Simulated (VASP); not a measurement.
# CoO2 (C2/m) in VASP: single point with PBE+D3(BJ)

Aim: the single point of CoO2 with PBE+D3(BJ).

Program: VASP 6.6.1. These are calculated values, not measurements. Logs are shortened: lines on timing, memory, paths and dates and some standing lists are left out, and cuts for length are marked.

### Step 1. The crystal as given

It takes space group C2/m (No. 12, monoclinic). The conventional cell has a = 4.824 Å, b = 2.775 Å, c = 8.498 Å, α = 90.00°, β = 100.77°, γ = 90.00°. Co (site symmetry 2/m) is surrounded by 6 O at 1.86 Å. Around O (site symmetry m) lie 3 Co at 1.86 Å.

The cell comes from a database or a generator and needn't be the stable form of this composition.

### Step 2. Single point, PBE+D3(BJ), collinear spin, typed start

Input file INCAR:

```
  ALGO = Normal
  EDIFF = 1E-6
  ENCUT = 520
  GGA = PE
  ISIF = 2
  ISMEAR = 0
  ISPIN = 2
  IVDW = 12
  LASPH = T
  LCHARG = F
  LMAXMIX = 4
  LORBIT = 11
  LREAL = F
  LWAVE = F
  MAGMOM = 3 0 0
  NBANDS = 22
  NELM = 150
  PREC = Accurate
  SIGMA = 0.1
```

Input file KPOINTS:

```
k-points
0
Gamma
  8 8 2
```

Input file POSCAR:

```
CoO2
1.0
    2.4118435599     -1.3875259353      0.0000000000
    2.4118435599      1.3875259353      0.0000000000
   -1.5885917933      0.0000000000      8.3478301002
Co O
1 2
Direct
    0.0000000000      0.0000000000      0.0000000000
    0.6299362400      0.6299362400      0.8878767600
    0.3700637600      0.3700637600      0.1121232400
```

Potentials or basis: VASP PAW PBE potentials, release 64 (Co, O).

Run with:

```console
$ cat potpaw_PBE.64/Co/POTCAR potpaw_PBE.64/O/POTCAR > POTCAR
$ mpirun -np 1 vasp_std > vasp.out
```

OUTCAR:

```text
EDIFF = 1E-6
   ENCUT = 520
   GGA = PE
   ISIF = 2
   ISMEAR = 0
   ISPIN = 2
   IVDW = 12
   LASPH = T
   LORBIT = 11
   LREAL = F
   NELM = 150
   PREC = Accurate
 IVDW          = 12

 ion  position               nearest neighbor table
   1  0.000  0.000  0.000-   2 1.86   2 1.86   3 1.86   3 1.86   2 1.86   3 1.86
   2  0.630  0.630  0.888-   1 1.86   1 1.86   1 1.86
   3  0.370  0.370  0.112-   1 1.86   1 1.86   1 1.86

  LATTYP: Found a base centered monoclinic cell.
 ALAT       =     4.8236871198
 B/A-ratio  =     0.5752968221
 C/A-ratio  =     1.7616483251
 COS(beta)  =    -0.1869450495

  Lattice vectors:

 A1 = (   2.4118435599,  -1.3875259353,   0.0000000000)
 A2 = (   2.4118435599,   1.3875259353,   0.0000000000)
 A3 = (  -1.5885917933,   0.0000000000,   8.3478301002)

Analysis of symmetry for initial positions (statically):
=====================================================================
 Subroutine PRICEL returns:
 Original cell was already a primitive cell.

 Routine SETGRP: Setting up the symmetry group for a
 base centered monoclinic supercell.

 Subroutine GETGRP returns: Found  4 space group operations
 (whereof  4 operations were pure point group operations)
 out of a pool of  4 trial point group operations.

The static configuration has the point symmetry C_2h.

Analysis of symmetry for dynamics (positions and initial velocities):
=====================================================================
 Subroutine PRICEL returns:
 Original cell was already a primitive cell.

 Routine SETGRP: Setting up the symmetry group for a
 base centered monoclinic supercell.

 Subroutine GETGRP returns: Found  4 space group operations
 (whereof  4 operations were pure point group operations)
 out of a pool of  4 trial point group operations.

The dynamic configuration has the point symmetry C_2h.

Analysis of structural, dynamic, and magnetic symmetry:
=====================================================================
 Subroutine PRICEL returns:
 Original cell was already a primitive cell.

 Routine SETGRP: Setting up the symmetry group for a
 base centered monoclinic supercell.

 Subroutine GETGRP returns: Found  4 space group operations
 (whereof  4 operations were pure point group operations)
 out of a pool of  4 trial point group operations.

The overall configuration has the point symmetry C_2h.

 Subroutine INISYM returns: Found  4 space group operations
 (whereof  4 operations are pure point group operations),
 and found     1 'primitive' translations

----------------------------------------------------------------------------------------

                                     Primitive cell

  volume of cell :      55.8720

  direct lattice vectors                    reciprocal lattice vectors
     2.411843560 -1.387525935  0.000000000     0.207310295 -0.360353625  0.039451142
     2.411843560  1.387525935  0.000000000     0.207310295  0.360353625  0.039451142
    -1.588591793  0.000000000  8.347830100     0.000000000  0.000000000  0.119791609

  length of vectors
     2.782484066  2.782484066  8.497640335     0.417598714  0.417598714  0.119791609

  position of ions in fractional coordinates (direct lattice)
     0.000000000  0.000000000  0.000000000
     0.629936240  0.629936240  0.887876760
     0.370063760  0.370063760  0.112123240

  ion indices of the primitive-cell ions
   primitive index   ion index
                 1           1
                 2           2
                 3           3

----------------------------------------------------------------------------------------

 KPOINTS: k-points

Automatic generation of k-mesh.
 Grid dimensions read from file:
 generate k-points for:    8    8    2

 Generating k-lattice:

  Cartesian coordinates                     Fractional coordinates (reciprocal lattice)
     0.025913787 -0.045044203  0.004931393     0.125000000  0.000000000 -0.000000000
     0.025913787  0.045044203  0.004931393     0.000000000  0.125000000 -0.000000000
     0.000000000  0.000000000  0.059895805     0.000000000  0.000000000  0.500000000

  Length of vectors
     0.052199839  0.052199839  0.059895805

  Shift w.r.t. Gamma in fractional coordinates (k-lattice)
     0.000000000  0.000000000  0.000000000

 Subroutine IBZKPT returns following result:
 ===========================================

 Found     42 irreducible k-points:

 Following reciprocal coordinates:
            Coordinates               Weight
  0.000000  0.000000  0.000000      1.000000
  0.125000 -0.000000  0.000000      4.000000
  0.250000 -0.000000  0.000000      4.000000
  0.375000 -0.000000  0.000000      4.000000
  0.500000 -0.000000  0.000000      2.000000
  0.125000  0.125000  0.000000      2.000000
[... 16 lines left out ...]
  0.125000 -0.000000  0.500000      4.000000
  0.250000 -0.000000  0.500000      4.000000
 [... further k-points ...]
   k-points           NKPTS =     42   k-points in BZ     NKDIM =     42   number of bands    NBANDS=     22
   number of dos      NEDOS =    301   number of ions     NIONS =      3
   total plane-waves  NPLWV =  36864
   dimension x,y,z NGX =    24 NGY =   24 NGZ =   64
   dimension x,y,z NGXF=    48 NGYF=   48 NGZF=  128
   ions per type =               1   2
   NGX,Y,Z   is equivalent  to a cutoff of  14.34, 14.34, 12.52 a.u.
   NGXF,Y,Z  is equivalent  to a cutoff of  28.68, 28.68, 25.04 a.u.
 SYSTEM =  unknown system
   PREC   = accura    normal or accurate (medium, high low for compatibility)
   ISTART =      0    job   : 0-new  1-cont  2-samecut
   ICHARG =      2    charge: 1-file 2-atom 10-const
   ISPIN  =      2    spin polarized calculation?
   LNONCOLLINEAR =      F non collinear calculations
   LSORBIT =      F    spin-orbit coupling
   LASPH  =      T    aspherical Exc in radial PAW
   ENCUT  =  520.0 eV  38.22 Ry    6.18 a.u.   5.17  5.17 15.80*2*pi/ulx,y,z
   NELM   =    150;   NELMIN=  2; NELMDL= -5     # of ELM steps
   EDIFF  = 0.1E-05   stopping-criterion for ELM
   LREAL  =      F    real-space projection
   EDIFFG = 0.1E-04   stopping-criterion for IOM
   NSW    =      0    number of steps for IOM
   IBRION =     -1    ionic relax: 0-MD 1-quasi-New 2-CG
   NFREE  =      0    steps in history (QN), initial steepest desc. (CG)
   ISIF   =      2    stress and relaxation
   ISYM   =      2    0-nonsym 1-usesym 2-fastsym
   POTIM  = 0.5000    time-step for ionic-motion
   TEBEG  =    0.0;   TEEND  =   0.0 temperature during run
   PSTRESS=    0.0 pullay stress
   NELECT =      21.0000    total number of electrons
   NUPDOWN=      -1.0000    fix difference up-down
   EMIN   =  10.00;   EMAX   =-10.00  energy-range for DOS
   EFERMI =   0.00;   METHOD = LEGACY
   ISMEAR =     0;   SIGMA  =   0.10  broadening in eV -4-tet -1-fermi 0-gaus
   EFERMI_NEDOS =   21; number of points for ismear=-14 and -15
   IALGO  =     38    algorithm
   IMIX   =      4    mixing-type and parameters
     AMIX     =   0.40;   BMIX     =  1.00
     AMIX_MAG =   1.60;   BMIX_MAG =  1.00
  volume/ion in A,a.u.               =      18.62       125.68
  Fermi-wavevector in a.u.,A,eV,Ry     =   1.181454  2.232623 18.991454  1.395832
  Thomas-Fermi vector in A             =   2.317727
   LORBIT       =     11    0 simple, 1 ext, 2 COOP (PROOUT), +10 PAW based schemes
   GGA     = PE    functional components
   LHFCALC =     F    Hartree Fock is set to
   AEXX    =    0.0000 exact exchange contribution
   IVDW    =    12    specifies the selected vdW correction
   LEPSILON=     F    determine dielectric tensor
   LRPA    =     F    only Hartree local field effects (RPA)
 spin polarized calculation
 Gauss-broadening in eV      SIGMA  =   0.10
  energy-cutoff  :      520.00
  volume of cell :       55.87
 maximum number of plane-waves:      1520
 NGX is ok and might be reduce to    24
   NGX = 11   NGY = 11   NGZ = 31

 number of electron      21.0000000 magnetization       0.9999701

 Free energy of the ion-electron system (eV)
  ---------------------------------------------------
  ext. energy  EPLUGINS =         0.00000000
  ---------------------------------------------------
  free energy    TOTEN  =       -19.53362851 eV

  energy without entropy =      -19.51958532  energy(sigma->0) =      -19.52660691

 E-fermi :  -1.5895     XC(G=0):  -6.8557

 val. band max:       -1.6005149511   @ k =   0.3750   0.2500   0.5000
 cond. band min:      -1.5625421807   @ k =   0.3750   0.3750   0.5000
 fundamental gap:      0.0379727704
 Fermi energy:        -1.5894998238

 spin component 1

 k-point     1 :       0.0000    0.0000    0.0000
  band No.  band energies     occupation
      1     -21.5187      1.00000
      2     -19.1642      1.00000
      3      -7.4702      1.00000
      4      -7.3422      1.00000
      5      -7.3285      1.00000
      6      -3.6699      1.00000
[... 14 lines left out ...]
     21      18.9884      0.00000
     22      21.6281      0.00000

 k-point     2 :       0.1250   -0.0000    0.0000
  band No.  band energies     occupation
      1     -21.3107      1.00000
      2     -19.1841      1.00000
      3      -7.4713      1.00000
      4      -7.2467      1.00000
      5      -7.1989      1.00000
      6      -4.4782      1.00000
[... 14 lines left out ...]
     21      19.2403      0.00000
     22      20.9001      0.00000

 k-point     3 :       0.2500   -0.0000    0.0000
  band No.  band energies     occupation
      1     -20.7625      1.00000
      2     -19.2475      1.00000
      3      -7.6544      1.00000
      4      -6.8716      1.00000
      5      -6.7390      1.00000
      6      -5.8411      1.00000
[... 14 lines left out ...]
     21      19.0809      0.00000
     22      20.0642      0.00000
[... 476 lines left out ...]
 k-point    23 :       0.1250   -0.0000    0.5000
  band No.  band energies     occupation
      1     -21.3108      1.00000
      2     -19.1839      1.00000
      3      -7.4715      1.00000
      4      -7.2458      1.00000
      5      -7.1989      1.00000
      6      -4.4782      1.00000
[... 14 lines left out ...]
     21      19.2394      0.00000
     22      19.7640      0.00000

 k-point    24 :       0.2500   -0.0000    0.5000
  band No.  band energies     occupation
      1     -20.7625      1.00000
      2     -19.2475      1.00000
      3      -7.6547      1.00000
      4      -6.8716      1.00000
      5      -6.7385      1.00000
      6      -5.8408      1.00000
[... 14 lines left out ...]
     21      18.2254      0.00000
     22      19.5013      0.00000

 [... further k-points ...]

 spin component 2

 k-point     1 :       0.0000    0.0000    0.0000
  band No.  band energies     occupation
      1     -21.3530      1.00000
      2     -18.9810      1.00000
      3      -7.0320      1.00000
      4      -7.0218      1.00000
      5      -7.0189      1.00000
      6      -3.1310      1.00000
[... 14 lines left out ...]
     21      19.0325      0.00000
     22      21.8290      0.00000

 k-point     2 :       0.1250   -0.0000    0.0000
  band No.  band energies     occupation
      1     -21.1438      1.00000
      2     -18.9996      1.00000
      3      -7.1714      1.00000
      4      -6.8966      1.00000
      5      -6.7991      1.00000
      6      -4.0785      1.00000
[... 14 lines left out ...]
     21      19.4085      0.00000
     22      21.0195      0.00000

 k-point     3 :       0.2500   -0.0000    0.0000
  band No.  band energies     occupation
      1     -20.5917      1.00000
      2     -19.0603      1.00000
      3      -7.3667      1.00000
      4      -6.5868      1.00000
      5      -6.3549      1.00000
      6      -5.5055      1.00000
[... 14 lines left out ...]
     21      19.1613      0.00000
     22      20.4289      0.00000
[... 476 lines left out ...]
 k-point    23 :       0.1250   -0.0000    0.5000
  band No.  band energies     occupation
      1     -21.1438      1.00000
      2     -18.9994      1.00000
      3      -7.1716      1.00000
      4      -6.8966      1.00000
      5      -6.7979      1.00000
      6      -4.0784      1.00000
[... 14 lines left out ...]
     21      19.4076      0.00000
     22      19.8973      0.00000

 k-point    24 :       0.2500   -0.0000    0.5000
  band No.  band energies     occupation
      1     -20.5917      1.00000
      2     -19.0602      1.00000
      3      -7.3669      1.00000
      4      -6.5868      1.00000
      5      -6.3545      1.00000
      6      -5.5051      1.00000
[... 14 lines left out ...]
     21      18.3666      0.00000
     22      19.5849      0.00000

 [... further k-points ...]

------------------------ aborting loop because EDIFF is reached ----------------------------------------

 Edisp (eV)   -0.31193

 E8    (eV) :    -0.1135

  FORCE on cell =-STRESS in cart. coord.  units (eV):
  Direction    XX          YY          ZZ          XY          YZ          ZX
  --------------------------------------------------------------------------------------
  -------------------------------------------------------------------------------------
  Total       1.03565     1.16897     0.47668     0.00000     0.00000    -0.01109
  in kB      29.69825    33.52135    13.66933     0.00000     0.00000    -0.31809
  external pressure =       25.63 kB  Pullay stress =        0.00 kB

 VOLUME and BASIS-vectors are now :
 -----------------------------------------------------------------------------
  energy-cutoff  :      520.00
  volume of cell :       55.87
      direct lattice vectors                 reciprocal lattice vectors
     2.411843560 -1.387525935  0.000000000     0.207310295 -0.360353625  0.039451142
     2.411843560  1.387525935  0.000000000     0.207310295  0.360353625  0.039451142
    -1.588591793  0.000000000  8.347830100     0.000000000  0.000000000  0.119791609

 POSITION                                       TOTAL-FORCE (eV/Angst)
 -----------------------------------------------------------------------------------
      0.00000      0.00000      0.00000         0.000000      0.000000      0.000000
      1.62814      0.00000      7.41184         0.006307      0.000000     -0.308818
      1.60695      0.00000      0.93599        -0.006307      0.000000      0.308818
 -----------------------------------------------------------------------------------
    total drift:                                0.000000     -0.000000      0.000000

  FREE ENERGIE OF THE ION-ELECTRON SYSTEM (eV)
  ---------------------------------------------------
  free  energy   TOTEN  =       -19.8455536710 eV

  energy  without entropy=      -19.8315104758  energy(sigma->0) =      -19.83853207

 total charge

# of ion       s       p       d       tot
------------------------------------------
    1        0.486   0.791   7.239   8.516
    2        1.589   3.363   0.000   4.952
    3        1.589   3.363   0.000   4.952
--------------------------------------------------
tot          3.664   7.518   7.239  18.421

 magnetization (x)

# of ion       s       p       d       tot
------------------------------------------
    1        0.008   0.022   0.734   0.764
    2        0.002   0.099   0.000   0.101
    3        0.002   0.099   0.000   0.101
--------------------------------------------------
tot          0.012   0.220   0.734   0.966
```

Wall time 87 s (1 thread of Intel Xeon Platinum 8488C (Sapphire Rapids), shared host); peak memory 0.26 GiB.

Results:

```
Free energy                                           : -19.8456 eV
Pressure                                              : 2.6 GPa
Largest force                                         : 0.309 eV/Å
Band gap on the k mesh                                : none (metal or under the smearing width)
Net moment                                            : 1.00 μB per cell
Site moments                                          : Co +0.76; O +0.10 μB
Valence electrons inside the program's atomic spheres : Co 8.52; O 4.95
Dispersion energy per atom                            : -0.104 eV
```

Forces in eV/Å, atoms in the order of the input:
```
Co   0.000  0.000  0.000
O    0.006  0.000 -0.309
O   -0.006  0.000  0.309
```

Stress tensor (GPa, compression positive):
```
 2.97  0.00 -0.03
 0.00  3.35  0.00
-0.03  0.00  1.37
```

Caveat: the k mesh is coarse (spacing up to 0.38 Å⁻¹), so the values aren't converged; a cell with one magnetic atom can't hold antiferromagnetic order, which such compounds often take; semilocal functionals often make such compounds metallic where correlation or magnetic order opens a gap, which also shifts bond lengths; pairwise dispersion overbinds metals, which lowers pressure and volume. With open d or f shells a metallic result of PBE can be an artefact of self-interaction; +U or a hybrid may open a gap.
